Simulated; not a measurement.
The system is PbF4.

```xyz
5
Lattice="-2.1235 2.1235 4.0150 2.1235 -2.1235 4.0150 2.1235 2.1235 -4.0150" Properties=species:S:1:pos:R:3 pbc="T T T"
Pb    0.0000    0.0000    0.0000
F     2.1235    0.0000    0.0000
F     0.0000    2.1235    0.0000
F     0.0000    0.0000    6.0626
F     0.0000    0.0000    1.9673
```

```yaml
Program: an electronic-structure code
Task: single point
Functional: PBE
Potentials_or_basis: built-in PAW
Cutoff: "420 eV (not typed: the program's choice for these potentials)"
k_mesh: 9 × 9 × 9
Occupations: fermi-dirac, width 0.05 eV
Spin: no spin polarisation
```

On this cell: pressure 7.5 GPa; largest force 0.549 eV/Å; band gap on the k mesh 2.22 eV, indirect (least direct gap 2.44 eV).

The same run follows on a disturbed copy (atoms moved at random, drawn with an rms of 0.05 Å):

```
Pb F
1.0
    -2.12350    2.12350    4.01500
     2.12350   -2.12350    4.01500
     2.12350    2.12350   -4.01500
Pb F
1 4
Direct
  0.99354 0.99187 0.00142
  0.99657 0.50419 0.50209
  0.47826 0.99746 0.48229
  0.75883 0.75200 0.00810
  0.24145 0.25458 0.00338
```

**Question.** What changes?

**Answer.** The energy moves by +21.7 meV/atom; pressure 7.2 GPa; largest force 2.381 eV/Å; band gap on the k mesh 2.00 eV, indirect (least direct gap 2.17 eV).

Forces in eV/Å, atoms in the order of the input:
```
Pb   0.287 -1.236  2.015
F   -0.312 -0.077  0.026
F    0.025  1.496  0.065
F    0.045 -0.151 -1.378
F   -0.045 -0.032 -0.727
```

Stress tensor (GPa, compression positive):
```
 7.64  0.02 -0.21
 0.02  9.23  0.25
-0.21  0.25  4.79
```

Caveats: odd divisions of the mesh miss points on the zone boundary, where band edges often lie, so the gap on the mesh can be too wide; spin-orbit coupling is left out, which as a rule narrows the gap of such compounds by several tenths of an eV.

A k mesh can miss the band edges.

Of two timed runs behind this (PBE single point; inputs of 5 atoms), the shorter took 3 s of wall time and the longer 32 s, on 2 threads of Intel Xeon at 2.7 GHz. Launch command: `dft run input.yaml --threads 2 --pin off --max-ram 5120MiB --backend cpu --events-out ev --progress --plain --runs-dir out`. The hosts were shared, so the times are rough. The program was a development build.
